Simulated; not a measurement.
Input for the program (plane-wave DFT, PAW):

```yaml
crystal:
  lattice:
    - [3.3638661936, 0.0, 0.0]
    - [0.0, 3.3638661936, 0.0]
    - [0.0, 0.0, 3.3638661936]
  atoms:
    - { symbol: Sc, position: [0.5, 0.5, 0.5] }
    - { symbol: Cu, position: [0.0, 0.0, 0.0] }
basis:
  ecutwfc: 420
kpoints:
  mp_grid: { grid: [14, 14, 14] }
hamiltonian:
  xc: pbe
scf:
  occupations: { method: gaussian, width: 0.1 }
output:
  forces: true
  stress: true
  eigenvalues: true
```

Run as
```bash
dft run input.yaml --threads 1 --pin off --max-ram 2560MiB --backend cpu --events-out ev --progress --plain --runs-dir out
```

These are results of an electronic-structure code, DFT PBE, scalar-relativistic, plane waves, PAW, not measurements.

From the run's log, abridged:

```
Pseudopotentials: kind: paw
Pseudopotential: Sc, paw, valence charge 11, recommended cutoff 420 eV (normal)
Pseudopotential: Cu, paw, valence charge 19, recommended cutoff 420 eV (normal)
Functional definition: PBE
Crystal: 2 atoms, lattice volume = 38.064 Å³
Basis set: ecut = 420 eV, 739 PW (Γ), exchange–correlation on 48×48×48 points (8 copies of the dense FFT grid, shifted against one another)
Bands: 19, of which v1, the nominal top of the filled ones, is band 15 counted from 1 (14 counted from 0)
Symmetry: 48 space group operations
Space group: Pm-3m (ITA 221), of the structure as read, at distance tolerance 3.4e-5 Å
k-points: 120 of 2744
Initial density: superposition of atomic densities (neutral atoms: chi_scale 0, normalization atom), corrected by the library's trained network
Initial wavefunctions: pseudopotential atomic-orbital guess
Functional: x = pbe(κ = 0.804, μ = 0.21951497), c = pbe(β = 0.06672455)
SCF iter   1: F=—  HF=-8761.475728 eV  |F-HF|=—  |Δ(HF+E_count)|=         —  Δρ=3.25e-3  dr2=3.52e-3  ethr=1.77e-3  ⟨swp⟩=3.2  Hψ=8702  notcnv=0
SCF iter   2: F=—  HF=-8761.475195 eV  |F-HF|=—  |Δ(HF+E_count)|=   5.33e-4  Δρ=1.25e-3  dr2=9.30e-4  ethr=1.17e-5  ⟨swp⟩=2.2  Hψ=4415  notcnv=0
SCF iter   3: F=—  HF=-8761.474931 eV  |F-HF|=—  |Δ(HF+E_count)|=   2.64e-4  Δρ=3.06e-4  dr2=2.69e-5  ethr=3.10e-6  ⟨swp⟩=2.2  Hψ=3256  notcnv=0
SCF iter   4: F=—  HF=-8761.474885 eV  |F-HF|=—  |Δ(HF+E_count)|=   4.55e-5  Δρ=7.60e-5  dr2=1.59e-6  ethr=8.96e-8  ⟨swp⟩=2.4  Hψ=3207  notcnv=0
SCF iter   5: F=—  HF=-8761.474886 eV  |F-HF|=—  |Δ(HF+E_count)|=   8.52e-7  Δρ=2.86e-5  dr2=1.72e-7  ethr=5.32e-9  ⟨swp⟩=2.0  Hψ=3153  notcnv=0
SCF iter   6: F=-8761.474886 eV  HF=-8761.474886 eV  |F-HF|=5.22e-10  |Δ(HF+E_count)|=   8.23e-9  Δρ=2.06e-6  dr2=7.38e-10  ethr=3.33e-10  ⟨swp⟩=4.2  Hψ=6985  notcnv=0
SCF 1 converged in 6 iterations: F = -8761.474886 eV  dr2 = 7.38e-10
SCF converged after 6 iterations
Free energy (F): -8761.474886 eV
Harris-Foulkes:  -8761.474886 eV  (|F-HF|=5.22e-10)
Internal energy: -8761.468104 eV  (E = F + TS)
E sigma→0 (E₀):  -8761.471495 eV
Entropy (-TS):   -0.006782 eV (-3.391 meV/atom)
Fermi energy:    11.180942 eV
--- Per-component energies (eV) ---
  E_band       = -619.971311
  E_kinetic    = 557.892643
  E_local      = -5829.377851  (includes V_loc(G=0)·N_el)
  E_nonlocal   = 468.232205
  E_hartree    = 2494.922246
  E_xc         = -193.036560
  E_vxc        = -243.505696  (∫ρ·V_xc dr)
  E_paw        = -2615.556046  (= ΣΔE_a)
  E_vpaw       = -563.059793  (= ΣTr[D̂ρ^β])
  E_aug_tail   = 0.000293  (compensation charges beyond the density's cutoff)
  E_ewald      = -3644.545034
  E_smearing   = -0.006782  (= −TS)
--- Forces (eV/Å), atoms counted from 1 ---
  atom   1  Sc     0.00000000     0.00000000     0.00000000
  atom   2  Cu     0.00000000     0.00000000     0.00000000
--- Stress (GPa, compression-positive) ---
       -6.905099       0.000000       0.000000
        0.000000      -6.905099       0.000000
        0.000000       0.000000      -6.905099
  P = ⅓ Tr σ = -6.9051 GPa (-69.051 kbar)
--- Band table (eV; the first three rows and the last of 120) ---
  k-point 0: bands = ["-101.5439", "-58.9025", "-58.9025", "-58.9025", "-38.7719", "-17.2944", "-17.2944", "-17.2944", "4.5018", "7.7598", "7.7598", "8.4731", "8.4731", "8.4731", "11.6902", "11.6902", "13.9975", "13.9975", "13.9975"]
  k-point 1: bands = ["-101.5439", "-58.9026", "-58.9025", "-58.9025", "-38.7712", "-17.3025", "-17.2937", "-17.2937", "4.5782", "7.7756", "7.7783", "8.4678", "8.4678", "8.4773", "11.6833", "11.6847", "13.8788", "13.8788", "13.9940"]
  k-point 2: bands = ["-101.5439", "-58.9028", "-58.9025", "-58.9025", "-38.7693", "-17.3252", "-17.2919", "-17.2919", "4.8045", "7.8205", "7.8297", "8.4530", "8.4530", "8.4889", "11.6348", "11.6634", "13.5916", "13.5916", "13.9843"]
  k-point 119: bands = ["-101.5437", "-58.9037", "-58.9037", "-58.9037", "-38.7319", "-17.4153", "-17.4153", "-17.4153", "8.0427", "8.0427", "8.0427", "8.7747", "8.7747", "9.9805", "9.9805", "9.9805", "13.8732", "14.6346", "14.6346"]
```

The run converged.

It took 4.5 s on 1 thread of Arm Neoverse V1, with other jobs on the host, peak memory 0.36 GiB.